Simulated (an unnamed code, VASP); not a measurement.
**HfS in VASP and in the unnamed code**

```
Hf S
1.0
     3.40762    0.00000    0.00000
    -1.70381    2.95108    0.00000
     0.00000    0.00000    3.45195
Hf S
1 1
Direct
  0.00000 0.00000 0.00000
  0.66667 0.33333 0.50000
```

Change from the starting cell: volume scaled by 1.02.

Alike in both runs: task single point; functional PBE; k mesh 9 × 9 × 8; occupations fermi-dirac, width 0.05 eV; no spin polarisation.

|  | VASP | unnamed code |
| --- | --- | --- |
| version | VASP 6.6.1 | unnamed code |
| potentials or method | VASP PAW PBE potentials, release 64 (Hf_pv, S) | unnamed-code PAW |
| plane-wave cutoff (eV) | 520 | 420 |
| valence electrons in the cell | 16 | 32 |

|  | VASP | unnamed code | unnamed code less VASP |
| --- | --- | --- | --- |
| gap on the k mesh at the Fermi level (eV) | none | none | - |
| pressure (GPa) | -1.5 | -0.8 | +0.72 |
| largest component of the traceless stress (GPa) | 0.12 | 0.21 | +0.090 |

A gap of «none» marks a metal or a gap that the smearing closes. The functional is the same, so the differences come from potentials, cutoffs and numerics. The two sets of potentials don't hold the same shells in valence.

Spin-orbit coupling is left out, which matters for the levels of Hf.

How long it took:

|  | VASP | unnamed code |
| --- | --- | --- |
| wall time | not given | 1.7 s |
| run on | 1 core | 2 threads |
| processor | AMD EPYC 9R45 (Zen 5) | AMD EPYC 7B13 (Zen 3) |
| launch command | `mpirun -np 1 vasp_std > vasp.out` | `dft run input.yaml --threads 2 --pin off --max-ram 5120MiB --backend cpu --events-out ev --progress --plain --runs-dir out` |

Each run was timed once on a host shared with other jobs, which can slow it. A time includes anything else that the run computed. The unnamed code was a development build.
